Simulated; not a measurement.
A relaxation computed with an electronic-structure code, from input to last step.

```yaml
crystal:
  lattice:
    - [1.6108295241, -2.2880597616, 0.0]
    - [1.6108295241, 2.2880597616, 0.0]
    - [0.0, 0.0, 4.597068819]
  atoms:
    - { symbol: Nb, position: [0.0, 0.0, 0.0] }
    - { symbol: W, position: [0.5, 0.5, 0.5] }
basis:
  ecutwfc: 420
kpoints:
  mp_grid: { grid: [16, 16, 10] }
hamiltonian:
  xc: pbe
scf:
  occupations: { method: gaussian, width: 0.1 }
output:
  forces: true
  stress: true
  eigenvalues: true
relax:
  adjacent_minimum: "off"
  f_tol: 0.01
  max_steps: 60
  cell: { stress_tol: 0.1 }
```

```bash
dft run input.yaml --threads 1 --pin off --max-ram 1331MiB --backend cpu --events-out ev --progress --plain --runs-dir out
```

Level of theory: DFT PBE, scalar-relativistic, plane waves, PAW.

Of 5 frames 4 are shown, positions in Å and forces in eV/Å; the SCF threshold varies from step to step. Steps run on the plane waves of an earlier cell, with a Pulay correction in the pressure. The basis is chosen afresh for the last frame, the zero of the energies, and at times for earlier ones too; energy and pressure step there, also at an unchanged geometry. The mark taken_back stands on steps that the optimiser undid.

```xyz
2
Lattice="1.6108 -2.2881 0.0000 1.6108 2.2881 0.0000 0.0000 0.0000 4.5971" Properties=species:S:1:pos:R:3:forces:R:3 pbc="T T T" step=1 free_energy_over_end_meV_per_atom=0.14 pressure_GPa=-0.15
Nb    0.0000    0.0000    0.0000    0.0000    0.0000    0.0000
W     1.6108    0.0000    2.2985    0.0000    0.0000    0.0000
2
Lattice="1.6210 -2.2738 0.0000 1.6210 2.2738 0.0000 0.0000 0.0000 4.5857" Properties=species:S:1:pos:R:3:forces:R:3 pbc="T T T" step=2 free_energy_over_end_meV_per_atom=0.47 pressure_GPa=0.46 taken_back
Nb    0.0000    0.0000    0.0000    0.0000    0.0000    0.0000
W     1.6210    0.0000    2.2929    0.0000    0.0000    0.0000
2
Lattice="1.6143 -2.2826 0.0000 1.6143 2.2826 0.0000 0.0000 0.0000 4.5956" Properties=species:S:1:pos:R:3:forces:R:3 pbc="T T T" step=3 free_energy_over_end_meV_per_atom=0.01 pressure_GPa=-0.02
Nb    0.0000    0.0000    0.0000    0.0000    0.0000    0.0000
W     1.6143    0.0000    2.2978    0.0000    0.0000    0.0000
2
Lattice="1.6143 -2.2817 0.0000 1.6143 2.2817 0.0000 0.0000 0.0000 4.5974" Properties=species:S:1:pos:R:3:forces:R:3 pbc="T T T" step=5 free_energy_over_end_meV_per_atom=0.00 pressure_GPa=-0.02
Nb    0.0000    0.0000    0.0000    0.0000    0.0000    0.0000
W     1.6143    0.0000    2.2987    0.0000    0.0000    0.0000
```

Spin–orbit coupling is left out, which can shift energies with elements as heavy as these.

Timing: the PBE cell relaxation behind this (2 atoms in its input) needed 80 s on one thread (processor not recorded). The program was a development build.
